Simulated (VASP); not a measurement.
Runs of VASP 6.6.1 on GdB2. It takes space group P6/mmm (No. 191, hexagonal). Conventional cell: a = 3.302 Å, b = 3.302 Å, c = 3.946 Å, α = 90.00°, β = 90.00°, γ = 120.00°. Gd (site symmetry 6/mmm) is surrounded by 12 B at 2.74 Å. B (site symmetry -6m2) is surrounded by 3 B at 1.91 Å. The cell comes from a database or a generator and needn't be the stable form of this composition.

| task | level | cell | cutoff (eV) | smearing | gap on the mesh (eV) | pressure (GPa) | moment (μB) |
| --- | --- | --- | --- | --- | --- | --- | --- |
| band structure | PBE+dDsC | volume scaled by 1.04 | 600 | gaussian 0.01 eV | - | - | 0.00 |
| single point | LDA | as given | 600 | gaussian 0.05 eV | none | -7.5 | 0.00 |
| single point | PBE | as given | 600 | gaussian 0.05 eV | none | (a) | 0.00 |
| electrostatic potential | BLYP+D4 | as given | 520 | fermi-dirac 0.1 eV | none | -3.4 | 0.00 |

Alike in all rows: potentials or basis VASP PAW PBE potentials, release 64 (Gd_3, B), 4f in core; spin collinear, ferromagnetic start; k mesh 9 × 9 × 7.

Problem. Estimate the missing entries.

Solution. (a) 0.6.

Caveats: spin-orbit coupling is left out, which moves the levels of the heavy elements; the 4f electrons are frozen in the core as for a trivalent ion, so they carry no moment and show no levels; pairwise dispersion overbinds metals, which lowers pressure and volume (some runs); the PAW data sets were made with another functional, which shifts forces and pressure a little (some runs); ASE's xc='lda' writes no GGA tag, so the PBE potentials set the functional and the run is PBE (some runs).

A k mesh can miss the band edges, and the runs leave out spin-orbit coupling on Gd.

A gap of «none» marks a metal or a gap under the smearing width.

Run times: 4 timed runs behind this (inputs of 3 atoms) took 22 to 88 s of wall time each, on one MPI rank of Intel Xeon 6975P-C (Granite Rapids). Launch command of the longest: `mpirun -np 1 vasp_std > vasp.out`. The hosts were shared with other jobs, which can slow a run.
